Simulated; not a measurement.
NbPd3: equation of state with LDA

Crystal: NbPd3.

```xyz
4
Lattice="-1.9350 1.9350 3.9800 1.9350 -1.9350 3.9800 1.9350 1.9350 -3.9800" Properties=species:S:1:pos:R:3 pbc="T T T"
Pd    0.0000    0.0000    3.9800
Pd    1.9350    0.0000    1.9900
Pd    0.0000    1.9350    1.9900
Nb    0.0000    0.0000    0.0000
```

```
Program             : unnamed code
Task                : equation of state
Functional          : LDA
Potentials or basis : built-in PAW
Cutoff              : 420 eV
Density cutoff      : 1680 eV
k mesh              : 10 × 10 × 10
Occupations         : fermi-dirac, width 0.05 eV
Spin                : no spin polarisation
```

- Equilibrium volume: 14.62 Å³/atom
- Bulk modulus at fixed shape and positions: 246 GPa
- Pressure derivative of the bulk modulus: 5.0

Energy against volume, from the lowest point:
| volume (Å³/atom) | energy (meV/atom) |
| --- | --- |
| 14.008 | 21.70 |
| 14.306 | 5.54 |
| 14.604 | 0.00 |
| 14.902 | 3.87 |
| 15.200 | 16.08 |
| 15.498 | 35.67 |
| 15.796 | 61.78 |

All runs of the series together: 40 s on 2 threads of Arm Neoverse V1 (shared host).

Caveat: the cell was scaled at fixed shape and fractional positions, which overstates the stiffness of a crystal with free parameters, most of all of layers and chains.
